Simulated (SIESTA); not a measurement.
The system is MnSe.

```
CELL_PARAMETERS angstrom
0.00000 2.73429 2.73429
2.73429 0.00000 2.73429
2.73429 2.73429 0.00000
ATOMIC_POSITIONS crystal
Se 0.50000 0.50000 0.50000
Mn 0.00000 0.00000 0.00000
```

The cell is a database's computed one.

| Property | Result |
| --- | --- |
| Program | SIESTA 5.4.2 |
| Task | single point |
| Functional | PBE |
| Potentials or basis | PseudoDojo 0.4 standard (PBE files) |
| Basis | DZP (energy shift 0.002 Ry) |
| Grid cutoff | 800 Ry |
| Energy shift | 0.002 Ry |
| k mesh | 8 × 8 × 8 |
| Occupations | fermi-dirac, width 0.05 eV |
| Spin | collinear spin, ferromagnetic start |
| Starting moments | [0.0, 4.0] μB |

On this cell: pressure -0.3 GPa; largest force zero by symmetry; net moment 4.79 μB per cell; site moments Se +0.06; Mn +4.73 μB; band gap on the k mesh none (metal or under the smearing width).

The same run follows on a disturbed copy (atoms moved at random, drawn with an rms of 0.05 Å):

```
Se Mn
1.0
     0.00000    2.73429    2.73429
     2.73429    0.00000    2.73429
     2.73429    2.73429    0.00000
Se Mn
1 1
Direct
  0.49184 0.49305 0.52051
  0.00102 0.01316 0.98315
```

Question: What does the disturbed cell give?

Answer: The energy (extrapolated to zero smearing) moves by +9.8 meV/atom; pressure 0.3 GPa; largest force 0.323 eV/Å; net moment 4.80 μB per cell; site moments Se +0.07; Mn +4.73 μB; band gap on the k mesh none (metal or under the smearing width).

Forces in eV/Å, atoms in the order of the input:
```
Se  -0.124 -0.205  0.215
Mn   0.125  0.206 -0.215
```

Stress tensor (GPa, compression positive):
```
 0.03 -0.02  0.05
-0.02  0.40  0.07
 0.05  0.07  0.45
```

Caveats: semicore shells carry a single zeta, which can move pressures by several GPa and volumes by a few percent; the basis of atomic orbitals isn't converged, which shifts pressures, moduli and gaps; a cell with one magnetic atom can't hold antiferromagnetic order, which such compounds often take; semilocal functionals often make such compounds metallic where correlation or magnetic order opens a gap, which also shifts bond lengths.

Time and hardware: of two timed runs behind this (PBE single point; inputs of 2 atoms), the shorter took 61 s of wall time and the longer 64 s, on one thread of Arm Neoverse V1. Launch command of the longer: `siesta < MnSe.fdf > MnSe.out 2>&1`. The hosts were shared with other jobs, which can slow a run.
